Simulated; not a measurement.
MgAu: distorted cells

Computed with an electronic-structure code, DFT PBE, scalar-relativistic, plane waves, PAW.

Settings: cutoff 420 eV, Γ-centred mesh 12×12×12 on the computed 2-atom cell, Gaussian smearing of 0.10 eV; no spin polarisation.

Reference cell:

```
Mg Au
1.0
     3.25900    0.00000    0.00000
     0.00000    3.25900    0.00000
     0.00000    0.00000    3.25900
Mg Au
1 1
Direct
  0.50000 0.50000 0.50000
  0.00000 0.00000 0.00000
```

Each variant moves atoms of this cell by the vectors given, if any (Å), and then applies a symmetric strain (tensor components, Cartesian axes). The reference cell isn't relaxed at this level. Energies are per atom at zero smearing, counted from the lowest variant. Pressure is positive in compression.

1. strain (xx yy zz yz xz xy, %) 4.16 4.76 4.40 -3.00 0.32 -1.51; moves: Mg1 (-0.042, 0.037, 0.021); Au2 (0.042, -0.037, -0.021)
2. strain (xx yy zz yz xz xy, %) -0.59 -1.10 -0.10 0.11 0.01 -0.31; moves: Mg1 (-0.031, -0.027, -0.044); Au2 (0.031, 0.027, 0.044)
3. strain (xx yy zz yz xz xy, %) 2.64 2.64 2.24 -1.00 1.00 -0.20; moves: Mg1 (-0.071, -0.071, 0.000); Au2 (0.071, 0.071, 0.000)
4. strain (xx yy zz yz xz xy, %) -2.42 -3.08 -3.26 0.09 -0.05 0.10; moves: Mg1 (-0.026, -0.003, 0.015); Au2 (0.026, 0.003, -0.015)

| result | ΔE (meV/atom) | P (GPa) | largest force (eV/Å) |
| --- | --- | --- | --- |
| A | 0.8 | -1.22 | 0.55 |
| B | 0.0 | 6.26 | 0.47 |
| C | 62.7 | 14.91 | 0.30 |
| D | 15.1 | -5.11 | 0.24 |

Q: Which variant gave which result?

A: A is 3, B is 2, C is 4, D is 1. The pressure falls as the cell grows: from the smallest volume to the largest the variants are 4, 2, 3, 1.

Spin–orbit coupling is left out, which can shift energies with elements as heavy as these.

Time and hardware: 4 timed runs behind this (PBE single point; inputs of 2 atoms) took 53 to 78 s of wall time each, on one thread (processor not recorded). Launch command: `dft run input.yaml --threads 1 --pin off --max-ram 1331MiB --backend cpu --events-out ev --progress --plain --runs-dir out`. The program was a development build.
